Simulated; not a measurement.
Clean, relaxed (001) surface of CuO, space group C2/c (No. 15) (top face towards +c; atoms held fixed, by place in the list: 1, 2, 3, 4):

```xyz
8
Lattice="2.8941 0.0000 0.0000 0.0117 2.8941 0.0000 0.0000 0.0000 25.9110" Properties=species:S:1:pos:R:3 pbc="T T T"
O     1.4529    1.4473    8.5000
Cu    1.4474    0.0003    9.7730
O     1.4535    1.4474   11.0460
Cu    0.0065    1.4477   12.3190
O     1.4536    1.4480   13.5909
Cu    1.4479    0.0009   14.8647
O     1.4539    1.4480   16.1368
Cu    0.0069    1.4481   17.3160
```

Theory: DFT PBEsol, scalar-relativistic, plane waves, PAW. Settings: cutoff 420 eV, Γ-centred mesh 10×10×1 on the computed 8-atom cell, Gaussian smearing of 0.10 eV; no spin polarisation. A dipole correction removes the field between periodic images along c.

The adsorption energy is E(slab + adsorbate) − E(slab) − E(free adsorbate, spin-polarised where open-shell). With the adsorbate the cell is lengthened along c to keep the vacuum.

(1) B (atom) is put at the hollow (Cu-Cu) at (0.50, 0.00) site, one adsorbate per 8.4 Å². What structure does it relax to?

Each end is the local minimum or symmetric point that its start leads to. This ideal cut is polar: the work functions of its two faces differ by 3.8 eV. Real polar faces reconstruct or get covered, and then bind electron donors or acceptors far more weakly.

Spin polarisation was left out, and a magnetic state may lie lower.

## Answers

(1) E_ads = -5.15 eV. Contacts: B–Cu 2.06 Å.

```xyz
9
Lattice="2.8941 0.0000 0.0000 0.0117 2.8941 0.0000 0.0000 0.0000 27.9110" Properties=species:S:1:pos:R:3 pbc="T T T"
O     1.4529    1.4473    8.5000
Cu    1.4474    0.0003    9.7730
O     1.4535    1.4474   11.0460
Cu    0.0065    1.4477   12.3190
O     1.4536    1.4479   13.5879
Cu    1.4479    0.0009   14.8494
O     1.4538    1.4479   16.1073
Cu    0.0067    1.4482   17.6822
B     1.4596    2.8952   17.9723
```

Cost: 3 runs of about 36 core-minutes in all, on Arm Neoverse V2 (shared hosts).